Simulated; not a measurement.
## HgSe, one cell by several methods

```yaml
crystal:
  lattice:
    - [0.00000, 2.90461, 2.90461]
    - [2.90461, 0.00000, 2.90461]
    - [2.90461, 2.90461, 0.00000]
  atoms:
    - { symbol: Hg, position: [0.00000, 0.00000, 0.00000] }
    - { symbol: Se, position: [0.50000, 0.50000, 0.50000] }
```

Atoms are numbered in the order listed.

The cell is the one relaxed in the Materials Project (mp-957), not relaxed further here; entries there can be hypothetical.

All numbers are computed: DFT, PBEsol, PAW with the program's default frozen-core files, fully relativistic files with spin-orbit coupling; DFT, PBEsol, all-electron LAPW, Dirac equation with spin-orbit coupling.

For PAW: a Γ-centred 10×10×10 k mesh, Fermi–Dirac smearing of 0.03 eV, cutoff 420 eV, no spin polarisation; the PAW files were made with PBE, and the program remakes their frozen cores for this functional. LAPW targets a basis error of 0.25 meV/atom. The runs share mesh, smearing and spin set-up. Plane-wave (PAW) pressures include the program's estimate of the Pulay term.

Stress and pressure are positive in compression.

Levels count from the Fermi level.

```
                      quantity     PAW    LAPW
                pressure (GPa)   -4.93   -4.93
highest filled level at X (eV)  -2.095  -2.095
  lowest empty level at X (eV)   6.117   6.116
highest filled level at Γ (eV)  -0.791  -0.791
  lowest empty level at Γ (eV)   7.969   7.970
```

Run times: of two timed runs behind this (inputs of 2 atoms), the shorter needed 32 s of wall time and the longer 4.5 min, on one thread (processor not recorded). Launch command: `dft run input.yaml --threads 1 --pin off --max-ram 2048MiB --backend cpu --events-out ev --progress --plain --runs-dir out`. The program was a development build.
